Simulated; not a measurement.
Density of states of TiCl₃ (C2/m, a = 5.917 Å, b = 10.345 Å, c = 5.909 Å, α = 90.00°, β = 90.13°, γ = 90.00°), in states per eV and primitive cell, averaged over bins of 0.4 eV. Level of theory: DFT PBE+D3(BJ), scalar-relativistic, plane waves, PAW.

Plane waves to 420 eV, a k mesh through Γ of 8×8×6 on the computed 8-atom cell and Gaussian smearing (0.10 eV); collinear spin from starting moments 0.81 0.81 0 0 0 0 0 0 μB.

The cell is relaxed at this level. The states (both spins) are summed by tetrahedra on a 12×12×9 mesh at the self-consistent density. Energies are bin centres; the table starts no lower than −8 eV and ends at 6 eV, or lower where the solved bands end.

It is a metal at this level.

```csv
E − E_F (eV),total,Ti 3d up,Cl 3p up,Ti 3d down,Cl 3p down,Ti 4s up,Ti 4s down
-6.15,4.11,0.20,2.04,0.10,1.24,0.25,0.13
-5.75,6.98,0.33,2.97,0.22,2.75,0.17,0.23
-5.35,13.29,0.73,5.45,0.65,6.07,0.05,0.07
-4.95,8.65,0.69,3.87,0.45,3.35,0.03,0.04
-4.55,13.90,1.19,5.48,1.11,5.81,0.02,0.02
-4.15,8.62,0.39,3.61,0.45,3.97,0.01,0.01
-3.75,9.24,0.29,4.12,0.25,4.42,0.01,0.01
-3.35,10.18,0.27,4.72,0.23,4.82,0.01,0.01
-2.95,12.14,0.23,5.88,0.16,5.77,0.01,0.01
-2.55,2.89,0.03,1.07,0.04,1.73,0.00,0.00
-2.15,0.00,0.00,0.00,0.00,0.00,0.00,0.00
-1.75,0.00,0.00,0.00,0.00,0.00,0.00,0.00
-1.35,0.00,0.00,0.00,0.00,0.00,0.00,0.00
-0.95,0.00,0.00,0.00,0.00,0.00,0.00,0.00
-0.55,1.38,1.16,0.19,0.00,0.00,0.00,0.00
-0.15,3.73,3.12,0.54,0.00,0.00,0.01,0.00
0.25,5.10,4.40,0.62,0.00,0.00,0.01,0.00
0.65,10.34,4.11,0.61,4.78,0.61,0.02,0.01
1.05,4.45,0.00,0.00,3.88,0.48,0.00,0.01
1.45,2.59,0.00,0.00,2.32,0.23,0.00,0.01
1.85,7.33,3.41,1.24,2.17,0.20,0.01,0.01
2.25,9.66,3.06,1.05,3.78,1.20,0.00,0.01
2.65,5.27,0.48,0.15,3.26,0.99,0.00,0.00
3.05,0.15,0.00,0.00,0.11,0.03,0.00,0.00
3.45,0.00,0.00,0.00,0.00,0.00,0.00,0.00
3.85,0.00,0.00,0.00,0.00,0.00,0.00,0.00
4.25,0.00,0.00,0.00,0.00,0.00,0.00,0.00
4.65,0.03,0.00,0.00,0.00,0.00,0.02,0.00
5.05,0.21,0.00,0.01,0.00,0.01,0.08,0.06
5.45,0.41,0.00,0.02,0.00,0.01,0.13,0.10
```

The columns after the total are the main Löwdin projections on the occupied valence shells of the potentials; 6 others are left out. The rest of the total lies in those, in shells that are empty in the free atom, which aren't projected, and between the atoms.

Only this magnetic start was tried.

Whether TiCl3 exists in this form wasn't checked.

Cost: 1 run of about 19 core-minutes, on Intel Xeon Processor @ 2.50GHz (Skylake/Cascade Lake) (shared hosts).